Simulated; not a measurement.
MnPd:

```xyz
2
Lattice="2.8770 0.0000 0.0000 0.0000 2.8770 0.0000 0.0000 0.0000 3.5850" Properties=species:S:1:pos:R:3 pbc="T T T"
Pd    1.4385    1.4385    1.7925
Mn    0.0000    0.0000    0.0000
```

Program: an electronic-structure code. Alike in all runs: potentials or basis built-in PAW; spin collinear, ferromagnetic start; cell as given; k mesh 9 × 9 × 8.

Question: Order these runs on this cell by their pressure, lowest first.
A. level PBEsol; cutoff (eV) 420; smearing gaussian 0.02 eV
B. level r2SCAN; cutoff (eV) 500; smearing fermi-dirac 0.05 eV; points for each segment of the path 14
C. level revPBE; cutoff (eV) 420; smearing fermi-dirac 0.05 eV; points for each segment of the path 14
D. level BLYP; cutoff (eV) 420; smearing fermi-dirac 0.05 eV; points for each segment of the path 14

Answer: A (-4.3 GPa), B (1.8 GPa), C (6.4 GPa), D (10.0 GPa).

Caveats: the PAW data sets come from PBE, with cores solved anew for the run's functional, which leaves a small shift of forces and pressure; the magnetic or orbital state may not be the lowest (some runs).

Runs at the PBE level aren't shown here.

Time and hardware: 4 timed runs behind this (inputs of 2 atoms) needed 3.5 to 7.6 s of wall time each, on 2 threads of Arm Neoverse V2 or Intel Xeon 6975P-C (Granite Rapids). Among them: revPBE band structure, 3.5 s; r2SCAN band structure, 7.6 s. This isn't a like-for-like benchmark. The hosts were shared, and the program was a development build.
